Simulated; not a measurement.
How LiP converges under different mixers and occupations

The cell (16 atoms) is LiP as a measured crystal structure (space group P2_1/c). Source: COD entry 9015447; the sample's temperature and pressure aren't taken into account, and it need not be the stable phase.

```xyz
16
Lattice="5.5820 0.0000 0.0000 0.0000 4.9400 0.0000 -4.8381 0.0000 9.0420" Properties=species:S:1:pos:R:3 pbc="T T T"
Li   -0.3954    1.9147    2.9830
Li    3.5583    4.3847    1.5380
Li    1.1393    3.0253    6.0590
Li   -2.8145    0.5553    7.5039
Li    1.1181    3.2589    0.2649
Li    2.0448    0.7889    4.2561
Li   -0.3742    1.6811    8.7771
Li   -1.3010    4.1511    4.7859
P     0.3541    4.4223    2.6401
P     2.8089    1.9523    1.8809
P     0.3898    0.5177    6.4019
P    -2.0650    2.9877    7.1611
P     1.1581    0.7731    1.0174
P     2.0048    3.2431    3.5036
P    -0.4142    4.1669    8.0246
P    -1.2609    1.6969    5.5384
```

Site labels below count the atoms in this order, from 1.

All numbers below come from DFT, PBE, PAW, plane waves, scalar-relativistic.

```yaml
Plane-wave_cutoff: 420 eV
k-point_mesh: 4×4×2 (Γ-centred)
Occupations: Gaussian smearing, 0.1 eV
Spin: off
```

The starting density is a sum of atomic densities corrected by a trained network, so it is already close to self-consistency.

Gaps of semilocal functionals run low against measured ones.

Command:
```sh
dft run input.yaml --threads 2 --pin off --max-ram 5120MiB --backend cpu --events-out ev --progress --plain --runs-dir out
```

Machine: 2 threads of Arm Neoverse N1 (shared host).

Each row changes the named settings. The search for lower states is off throughout, and rows that name a mixer don't switch to direct minimisation unless they say so. “A, then B” is a new run with the settings A changed by B. Counts include iterations that the program adds to test a close or to solve more bands, and some failed runs stop two short of their limit.

```tsv
settings	iteration limit	outcome	wall time (s)	result against the default run
default SCF settings	default	converged in 6 iterations	12	reference
iteration limit 12	12	converged in 6 iterations	12	the same free energy
Fermi–Dirac width 0.001 eV, no switch to direct minimisation	80	converged in 6 iterations	12	free energy unchanged, zero-width estimate unchanged
linear mixing, β 0.2, Kerker	80	converged in 47 iterations	37	the same free energy
fixed occupations	80	converged in 6 iterations	11	free energy unchanged, zero-width estimate unchanged
linear mixing, β 0.2, no preconditioner	80	converged in 24 iterations	23	the same free energy
cutoff 30 eV	80	converged in 8 iterations	0.88	free energy shifted by +32698 meV/atom, so these numbers say nothing of the material, forces change by up to 6.951 eV/Å, pressure -245.4 GPa against 0.8
Broyden, β 0.3, preconditioner Kerker	80	converged in 9 iterations	15	the same free energy
cutoff 700 eV	default	converged in 6 iterations	26	free energy shifted by -0.3 meV/atom
Broyden, β 0.9, history 2, no preconditioner	80	converged in 7 iterations	13	the same free energy
```

With the default settings (MSR1 mixing, preconditioner Resta) the run converges, with a gap of 0.97 eV on the k-mesh. At the default threshold and band count the same state takes 6 iterations at best (“default SCF settings”) and 47 at worst (“linear mixing, β 0.2, Kerker”). All runs converged.
